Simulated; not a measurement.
Compressing ZnIn$_{3}$: a fit and a missing row

ZnIn$_{3}$, Fm-3m, a = 7.377 Å. The structure is a Materials Project entry; whether it is the stable form wasn't checked. The program: PBE, PAW, 420 eV, Γ-centred 10×10×10 mesh on 4 atoms, Gaussian smearing 0.10 eV; no spin polarisation. Symmetry fixes shape and atoms, so the cell is only scaled; pressure is positive in compression.

```
V (Å³/atom) P (GPa)
     22.082        ?
     22.835     4.40
     23.587     2.64
     24.340     1.19
     25.093    -0.01
     25.846    -1.00
     26.599    -1.83
     27.602    -2.72
```

**Question.** Take V0 = 25.093 Å³/atom, count pressures from its P0 = -0.01 GPa, fit the third-order Birch–Murnaghan form to the other rows, and predict the missing pressure.

**Answer.** With the Eulerian strain f = ½[(V0/V)^(2/3) − 1] and y = (P − P0)/[3f(1 + 2f)^(5/2)], the form is the line y = B0 + 1.5 B0 (B0′ − 4) f. Rows (f, y): 0.03244, 38.7; 0.02106, 37.8; 0.01026, 37.1; -0.00976, 35.5; -0.01906, 35.1; -0.03078, 34.4. Means f = 0.0006933, y = 36.433; Σ(Δf)² = 0.003004, ΣΔfΔy = 0.2063; the slope is their ratio. y = 36.39 + 68.66 f GPa, so B0 = 36.4 GPa and B0′ = 4 + 2 × (68.66)/(3 × 36.39) = 5.26. At V = 22.082, f = 0.04448, y = 39.44 and P = 6.50 GPa. The run gave 6.54 GPa, so the fit is 0.04 GPa too low, a small miss on the scale of the series.

Wall-clock times with 4 atoms in the input, where recorded: PBE single point (7 runs), 4 to 4.7 s each on one thread (processor not recorded); PBE cell relaxation, 12 s on one thread of Intel Xeon 6975P-C (Granite Rapids). The times give a sense of scale, and aren't a controlled comparison. Some hosts were shared, and the program was a development build.
